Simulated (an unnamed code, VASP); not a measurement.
**Two plane-wave programs on AlP**

Contents of INCAR:

```
SYSTEM = AlP
PREC = Accurate
ENCUT = 520
EDIFF = 1E-7
ISMEAR = -1
SIGMA = 0.05
LREAL = .FALSE.
LASPH = .TRUE.
NELM = 60
ALGO = Normal
ISIF = 2
LWAVE = .FALSE.
LCHARG = .FALSE.
GGA = PS
NBANDS = 11
```

KPOINTS

```
Automatic mesh
0
G
  8 8 8
  0 0 0
```

Contents of POSCAR:

```
AlP
1.0
    0.0000000000      2.6886644034      2.6886644034
    2.6886644034      0.0000000000      2.6886644034
    2.6886644034      2.6886644034      0.0000000000
P Al
1 1
Direct
    0.7500000000      0.7500000000      0.7500000000
    0.0000000000      0.0000000000      0.0000000000
```

The input input.yaml:

```yaml
crystal:
  lattice:
    - [0.0, 2.6886644034, 2.6886644034]
    - [2.6886644034, 0.0, 2.6886644034]
    - [2.6886644034, 2.6886644034, 0.0]
  atoms:
    - { symbol: P, position: [0.75, 0.75, 0.75] }
    - { symbol: Al, position: [0.0, 0.0, 0.0] }
hamiltonian:
  xc: pbesol
  pseudopotentials: { kind: paw }
kpoints:
  mp_grid: { grid: [8, 8, 8] }
scf:
  occupations: { method: fermi_dirac, width: 0.05 }
output:
  forces: true
  stress: true
  eigenvalues: true
  write_density: true
  write_potential: true
  elf: true
  volumetric_format: npy
```

Change from the starting cell: volume scaled by 0.96.

Alike in both runs: task single point; functional PBEsol; k mesh 8 × 8 × 8; occupations fermi-dirac, width 0.05 eV; no spin polarisation.

|  | VASP | unnamed code |
| --- | --- | --- |
| version | VASP 6.6.1 | unnamed code |
| potentials or method | VASP PAW PBE potentials, release 64 (P, Al) | unnamed-code PAW |
| plane-wave cutoff (eV) | 520 | 420 |
| valence electrons in the cell | 8 | 8 |

```tsv
	VASP	unnamed code	unnamed code less VASP
gap on the k mesh at the Fermi level (eV)	1.34	1.35	+0.003
least direct gap on the mesh (eV)	3.56	3.56	0.000
pressure (GPa)	5.0	5.0	-0.04
```

Caveats: the PAW data sets were made with another functional, which shifts forces and pressure a little (VASP); the PAW data sets come from PBE, with cores solved anew for the run's functional, which leaves a small shift of forces and pressure (unnamed code). A k mesh can miss the band edges.

Time and hardware:

- unnamed code: 1.1 s of wall time on 2 threads of an AMD EPYC 7R43 (Zen 3), started by `dft run input.yaml --threads 2 --pin off --max-ram 5632MiB --backend cpu --events-out ev --progress --plain --runs-dir out`.

Each run was timed once on a host shared with other jobs, which can slow it. A time includes anything else that the run computed. The unnamed code was a development build. These times show the scale of the cost.
